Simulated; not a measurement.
Ba2HN: stiffness from a series of strains

```xyz
4
Lattice="2.0130 1.1622 6.8310 -2.0130 1.1622 6.8310 0.0000 -2.3244 6.8310" Properties=species:S:1:pos:R:3 pbc="T T T"
Ba    0.0000    0.0000    4.9191
Ba    0.0000    0.0000   15.5739
H     0.0000    0.0000    0.0000
N     0.0000    0.0000   10.2465
```

Atom numbers follow the list: Ba1, Ba2, H3, N4.

Structure: COD 4030485, as refined from experiment and not relaxed.

Spin–orbit coupling is left out, though it moves levels of the heavy atoms by tenths of an eV or more.

Theory: DFT, PBEsol, all-electron LAPW, scalar-relativistic.

Sampling and basis: a Γ-centred 9×9×9 k mesh, Fermi–Dirac smearing of 0.01 eV, basis error target 1 meV/atom, no spin polarisation.

The strain is applied along the Cartesian axes of the cell as listed (the other components stay zero). Fractional coordinates are held (clamped ions).

σ is the change of stress from the unstrained cell, whose pressure is -1.87 GPa (positive in compression); in σ tension is positive, so slopes are stress–strain coefficients at that pressure.

Only quantities that a quadratic follows smoothly over the whole series are listed; rougher ones are left out.

```tsv
εxx = εyy	σzz (GPa)	σxx (GPa)
-0.0200	-1.15	-2.02
-0.0100	-0.54	-0.97
0.0000	0.00	0.00
0.0200	0.90	1.73
```

Question: Fit the series and read off the stiffness at zero strain.

Answer: Least-squares fits y = p0 + p1 x + p2 x² to the rows give σzz (GPa): p1 = 51.2, p2 = -320; σxx (GPa): p1 = 93.7, p2 = -370. So C13 + C23 = 51 GPa and C11 + C12 = 94 GPa, for these axes.

Question: One run, at εxx = εyy = 0.0100, is withheld. Predict its row.

Answer: The fits give 0.48, 0.90; the run gave 0.48, 0.90.

Cost: 5 timed runs behind this (inputs of 4 atoms) took 47 s to 2 min of wall time each (median 49 s), on one thread of AMD EPYC 7R43 (Zen 3) or Intel Xeon Platinum 8488C (Sapphire Rapids). Launch command: `dft run input.yaml --threads 1 --pin off --max-ram 4096MiB --backend cpu --events-out ev --progress --plain --runs-dir out`. The hosts were shared, so the times are rough. The program was a development build.
